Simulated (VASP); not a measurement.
Set up this calculation in VASP 6.6.1, as the native input.

```yaml
Task: single point
Functional: LDA
Potentials_or_basis: VASP PAW LDA potentials, release 64 (Ta_pv, S)
Cutoff: 520 eV
k_mesh: 15 × 15 × 12
Occupations: gaussian, width 0.1 eV
Spin: no spin polarisation
Dipole_correction: no
Further_INCAR_settings: ALGO = Normal; EDIFF = 1e-06; NBANDS = 16
```

The structure of TaS lies in POSCAR:

```
TaS
1.0
    3.1791823369      0.0000000000      0.0000000000
   -1.5895911685      2.7532526671      0.0000000000
    0.0000000000      0.0000000000      3.5293367130
Ta S
1 1
Direct
    0.6666666700      0.3333333300      0.0000000000
    0.0000000000      0.0000000000      0.5000000000
```

The cell comes from a database or a generator and needn't be the stable form of this composition.

The cell isn't the ideal one: functional LDA, strained and moved within the space group.

These files were run (other wordings do the same):

INCAR

```
PREC     = Accurate       # precision mode
ENCUT    = 520            # plane-wave cutoff, eV
EDIFF    = 1E-6           # SCF threshold, eV
ISMEAR   = 0              # smearing method
SIGMA    = 0.1            # smearing width, eV
LREAL    = F              # projectors in reciprocal space
LASPH    = T              # aspherical terms in the spheres
NELM     = 100            # most SCF steps
ALGO     = Normal         # electronic algorithm
ISIF     = 2              # what is computed and relaxed
LWAVE    = F              # write WAVECAR
LCHARG   = F              # write CHGCAR
GGA      = CA             # functional
NBANDS   = 16             # bands
```

KPOINTS

```
regular mesh
0
Gamma
  15 15 12
```

Potentials or basis: VASP PAW LDA potentials, release 64 (Ta_pv, S).

Launch:

```sh
$ cat potpaw_LDA.64/Ta_pv/POTCAR potpaw_LDA.64/S/POTCAR > POTCAR
$ mpirun -np 1 vasp_std > vasp.out
```

Results of the run:

```json
{
 "Pressure": "-9.7 GPa",
 "Band gap on the k mesh": "none (metal or under the smearing width)"
}
```

Wall time 20 s on 1 thread of Intel(R) Xeon(R) 6975P-C (Granite Rapids), on a shared host, peak memory 0.2 GiB.
